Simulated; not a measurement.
## NiS: the effect of fixed moment

NiS:

```
Ni S
1.0
     3.42500    0.00000    0.00000
    -1.71250    2.96614    0.00000
     0.00000    0.00000    5.34000
Ni S
2 2
Direct
  0.00000 0.00000 0.50000
  0.00000 0.00000 0.00000
  0.66667 0.33333 0.75000
  0.33333 0.66667 0.25000
```

Alike in all runs:

| Item | Value |
| --- | --- |
| Program | unnamed code |
| Task | single point |
| Functional | PBE |
| Potentials or basis | built-in PAW |
| Cutoff | 420 eV (not typed: the program's choice for these potentials) |
| k mesh | 8 × 8 × 4 |
| Occupations | fermi-dirac, width 0.05 eV |

Q: One run gave: energy over the lowest run 18.0 meV/atom; pressure -1.0 GPa. Which fixed moment did it use?
A. 2.5
B. 1
C. 0.5
D. 2
E. 3

A: B.

```csv
fixed moment,spin,starting moments,energy over the lowest run (meV/atom),pressure (GPa)
0,"collinear spin, program default start",-,0.0,-1.8
0.5,"collinear spin, ferromagnetic start","[0.25, 0.25, 0.0, 0.0] μB",5.5,-1.5
1,"collinear spin, ferromagnetic start","[0.5, 0.5, 0.0, 0.0] μB",18.0,-1.0
1.5,"collinear spin, ferromagnetic start","[0.75, 0.75, 0.0, 0.0] μB",38.8,-0.4
2,"collinear spin, ferromagnetic start","[1.0, 1.0, 0.0, 0.0] μB",69.5,0.7
2.5,"collinear spin, ferromagnetic start","[1.25, 1.25, 0.0, 0.0] μB",109.2,2.2
3,"collinear spin, ferromagnetic start","[1.5, 1.5, 0.0, 0.0] μB",160.2,4.0
4,"collinear spin, ferromagnetic start","[2.0, 2.0, 0.0, 0.0] μB",304.5,8.4
```

Caveats: the total moment is fixed, so each spin has its own Fermi level; the thresholds are loose for stress.

Run times: 8 timed runs behind this (PBE single point; inputs of 4 atoms) needed 3.2 to 8.2 s of wall time each (median 5.9 s), on 2 threads of Intel Xeon Platinum 8375C (Ice Lake). Launch command: `dft run input.yaml --threads 2 --pin off --max-ram 5632MiB --backend cpu --events-out ev --progress --plain --runs-dir out`. The hosts were shared, and the program was a development build.
